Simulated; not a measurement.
**RbCl: one input, then a changed one**

The geometry is COD entry 1011313, unchecked; take it as a test cell.

First run: DFT, PBEsol, all-electron LAPW, scalar-relativistic.

Command: `dft run input.yaml --threads 1 --pin off --max-ram 2048MiB --backend cpu --events-out ev --progress --plain --runs-dir out` The run took 3.7 s on 1 thread of Intel(R) Xeon(R) 6975P-C (Granite Rapids), with other jobs on the host, peak memory 0.31 GiB.

```yaml
crystal:
  lattice:
    - [3.742, 0.0, 0.0]
    - [0.0, 3.742, 0.0]
    - [0.0, 0.0, 3.742]
  atoms:
    - { symbol: Rb, position: [0.0, 0.0, 0.0] }
    - { symbol: Cl, position: [0.5, 0.5, 0.5] }
kpoints:
  mp_grid: { grid: [7, 7, 7] }
  band_path:
    path:
      - [0.0, 0.0, 0.0]
      - [0.0, 0.5, 0.0]
      - [0.5, 0.5, 0.0]
      - [0.0, 0.0, 0.0]
      - [0.5, 0.5, 0.5]
      - [0.0, 0.5, 0.0]
      - [0.5, 0.5, 0.5]
      - [0.5, 0.5, 0.0]
    npoints: 5
scf:
  occupations: { method: fermi_dirac, width: 0.02 }
hamiltonian:
  xc: pbesol
  pseudopotentials: { kind: all_electron, lapw: { basis_error: 0.00025 } }
output:
  forces: true
  stress: true
  eigenvalues: true
```

Result: converged; pressure 3.07 GPa; gap on the k mesh 5.55 eV (the mesh can miss the band edges); 8 SCF iterations.

A second input differs as follows:

```diff
@@ -1,7 +1,7 @@
 crystal:
   lattice:
-    - [3.742, 0.0, 0.0]
-    - [0.0, 3.742, 0.0]
-    - [0.0, 0.0, 3.742]
+    - [7.07135507, 0.0, 0.0]
+    - [0.0, 7.07135507, 0.0]
+    - [0.0, 0.0, 7.07135507]
   atoms:
     - { symbol: Rb, position: [0.0, 0.0, 0.0] }
@@ -22,4 +22,5 @@
 scf:
   occupations: { method: fermi_dirac, width: 0.02 }
+  max_iter: 60
 hamiltonian:
   xc: pbesol
```

Task: What is wrong with it, and what does the program do?

Result: The fault is a lattice typed in bohr. The run converged; pressure -0.64 GPa; gap on the k mesh 1.44 eV (the mesh can miss the band edges); 9 SCF iterations. The numbers describe a strongly squeezed or stretched cell, not the crystal at ambient pressure. The log ends:
```
  P = ⅓ Tr σ = -0.6412 GPa (-6.412 kbar)
--- Band table (eV; the first three rows and the last of 20) ---
  k-point 0: bands = ["-31.7309", "-15.7554", "-15.7554", "-15.7554", "-13.7876", "-2.2228", "-2.2228", "-2.2228", "-0.7727", "1.6174", "1.6174", "2.3370"]
  k-point 1: bands = ["-31.7309", "-15.7555", "-15.7554", "-15.7554", "-13.7876", "-2.2331", "-2.2221", "-2.2221", "-0.7124", "1.5672", "1.6351", "2.2838"]
  k-point 2: bands = ["-31.7309", "-15.7557", "-15.7554", "-15.7554", "-13.7875", "-2.2553", "-2.2206", "-2.2206", "-0.5550", "1.3107", "1.6770", "2.1967"]
  k-point 19: bands = ["-31.7309", "-15.7557", "-15.7557", "-15.7557", "-13.7872", "-2.2479", "-2.2473", "-2.2473", "0.1757", "1.6333", "1.6333", "1.6418"]
```
